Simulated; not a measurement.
The system is Li2FeS2.

```
Fe S Li
1.0
    -1.69477    2.32935    5.51885
     1.69477   -2.32935    5.51885
     1.69477    2.32935   -5.51885
Fe S Li
1 2 2
Cartesian
  0.0000 0.0000 0.0000
  1.6948 0.0000 1.5032
  0.0000 2.3294 4.0157
  0.0000 0.0000 3.3288
  0.0000 0.0000 7.7088
```

The cell comes from a database or a generator and needn't be the stable form of this composition.

Alike in all runs: program unnamed; functional PBE; potentials or basis built-in PAW; cutoff 420 eV (not typed: the program's choice for these potentials); k mesh 10 × 10 × 10; occupations fermi-dirac, width 0.05 eV.

The same cell was started in several ways:

| start | free energy over the lowest (meV/atom) | net moment (μB) | site or absolute moments (μB) | gap |
| --- | --- | --- | --- | --- |
| no spin polarisation | 145.3 | - | - | none (metal or under the smearing width) |
| collinear spin, ferromagnetic start of up to 3 μB | 0.0 | 2.02 | Fe +1.88; S -0.01; Li +0.00 | none (metal or under the smearing width) |
| collinear spin, random start of up to 1.14 μB | 0.0 | -2.02 | Fe -1.88; S +0.01; Li -0.00 | none (metal or under the smearing width) |

Allowing spin polarisation gains 145 meV/atom. A still lower state may exist.

Caveats: a cell with one magnetic atom can't hold antiferromagnetic order, which such compounds often take (some runs).

Run times: 3 timed runs behind this (PBE single point; inputs of 5 atoms) took 9.4 s to 4.8 min of wall time each, on 2 threads of Arm Neoverse V2. Launch command: `dft run input.yaml --threads 2 --pin off --max-ram 5632MiB --backend cpu --events-out ev --progress --plain --runs-dir out`. The hosts were shared, and the program was a development build.
